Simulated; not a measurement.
**ZnGeAs$_{2}$: experiment and calculation**

**What was measured.**

From a printed reference work, data compilation, original work of 1975, for a bulk crystal of ZnGeAs2 at 300 K: lattice constant a 5.671 ± 0.001 Å.

A printed reference work, data compilation reports, for a bulk crystal of ZnGeAs2 at 300 K: lattice constant c 11.153 Å.

From a printed reference work, textbook, for a bulk crystal of ZnGeAs2 at 300 K: band gap 1.15 eV.

The runs below are set against these values where they give the same quantity.

These are results of DFT r2SCAN, scalar-relativistic, plane waves, PAW, not measurements.

Cutoff 500 eV; k points 8×8×8 on the computed 8-atom cell (Γ-centred); Gaussian smearing, width 0.02 eV; no spin polarisation.

Relaxed structure, symmetry kept:

```xyz
8
Lattice="-2.8370 2.8370 5.5988 2.8370 -2.8370 5.5988 2.8370 2.8370 -5.5988" Properties=species:S:1:pos:R:3 pbc="T T T"
Zn    0.0000    0.0000    0.0000
Zn    0.0000    2.8370    2.7994
Ge    0.0000    0.0000    5.5988
Ge    2.8370    0.0000    2.7994
As    1.4242    1.4185    1.3997
As    1.4185    4.2497   -1.3997
As    1.4128    1.4185    6.9985
As    1.4185   -1.4128    4.1991
```

```json
{
 "Space group": "I-42d (No. 122)",
 "Volume per atom": "22.53 Å³",
 "Formation energy from the elements' standard states (uncorrected)": "-0.228 eV/atom",
 "Generalised Kohn–Sham band gap": "0.60 eV, direct at Γ",
 "Löwdin character of the top 1 eV of the valence band": "As 4p 84 %, unprojected 5 %",
 "Löwdin character of the lowest 1 eV of the conduction band": "As 4p 47 %, Ge 4s 22 %, Ge 4p 11 %, As 4s 7 %, unprojected 8 %",
 "Electron masses at the edge by Cartesian direction of the standard setting (m_e; degenerate bands sorted by energy; no spin-orbit coupling)": "x: 0.045; y: 0.045; z: 0.040",
 "Hole masses at the edge by Cartesian direction of the standard setting (m_e; degenerate bands sorted by energy; no spin-orbit coupling)": "x: 0.32; y: 0.32; z: 0.040",
 "Bulk modulus": "70 GPa",
 "Its pressure derivative": "4.6",
 "Bader charges (e)": "Zn (2 in the cell) 0.57, Ge (2 in the cell) 0.53, As (4 in the cell) -0.55"
}
```

A measured lattice constant a of ZnGeAs2 is 5.671 Å (300 K; a printed reference work, data compilation, original work of 1975); the calculated 5.674 Å misses it by +0.1 %. A measured lattice constant c of ZnGeAs2 is 11.153 Å (300 K; a printed reference work, data compilation); the calculated 11.198 Å misses it by +0.4 %. The calculation is for 0 K without zero-point motion. Measured band gap of ZnGeAs2: 1.15 eV (300 K; a printed reference work, textbook). This calculation gives 0.60 eV (-0.55 eV). Kohn–Sham gaps of semilocal functionals fall short of measured ones as a rule; spin-orbit coupling, left out here, would usually lower the calculated gap of a compound with heavy elements.

Cost: 11 runs of about 34 core-minutes in all, on Intel Xeon 6975P-C (Granite Rapids) (shared hosts).